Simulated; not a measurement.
A run of the program is set up as follows.

File input.yaml:

```yaml
crystal:
  lattice:
    - [0.0, 3.2125, 3.2125]
    - [3.2125, 0.0, 3.2125]
    - [3.2125, 3.2125, 0.0]
  atoms:
    - { symbol: Pt, position: [0.0, 0.0, 0.0] }
    - { symbol: Sn, position: [0.75, 0.75, 0.75] }
    - { symbol: Sn, position: [0.25, 0.25, 0.25] }
hamiltonian:
  xc: r2scan
  pseudopotentials: { kind: paw }
  dispersion: rvv10
kpoints:
  mp_grid: { grid: [7, 7, 7] }
scf:
  occupations: { method: fermi_dirac, width: 0.05 }
output:
  forces: true
  stress: true
  eigenvalues: true
relax:
  f_tol: 0.01
  max_steps: 40
  cell: { stress_tol: 0.05 }
```

Potentials or basis: built-in PAW.

Command:

```bash
$ dft run input.yaml --threads 2 --pin off --max-ram 5632MiB --backend cpu --events-out ev --progress --plain --runs-dir out
```

**Question.** Predict the space group after relaxing (to 0.05 Å).

**Answer.** Fm-3m (No. 225).

**Question.** What does it give for the band gap on the k mesh?

**Answer.** None (metal or under the smearing width).

The path:
```tsv
step	energy change (eV)	largest force (eV/Å)	volume (Å³)
1	0.0000	0.0000	66.31
2	-0.0054	0.0000	67.37
3	-0.0054	0.0000	67.32
4	-0.0056	0.0000	67.32
```

Caveat: the plane-wave basis is chosen anew once the cell has moved, so the energies of steps on either side of that aren't comparable; pairwise dispersion overbinds metals, which lowers pressure and volume; the PAW data sets come from PBE, with cores solved anew for the run's functional, which leaves a small shift of forces and pressure. Spin-orbit coupling is left out, which matters for the levels of Pt.

The run behind this (3 atoms in its input) needed 16 s of wall time on 2 threads of Intel Xeon 6975P-C (Granite Rapids), with a peak memory of 0.74 GiB. The host was shared with other jobs. The program was a development build.
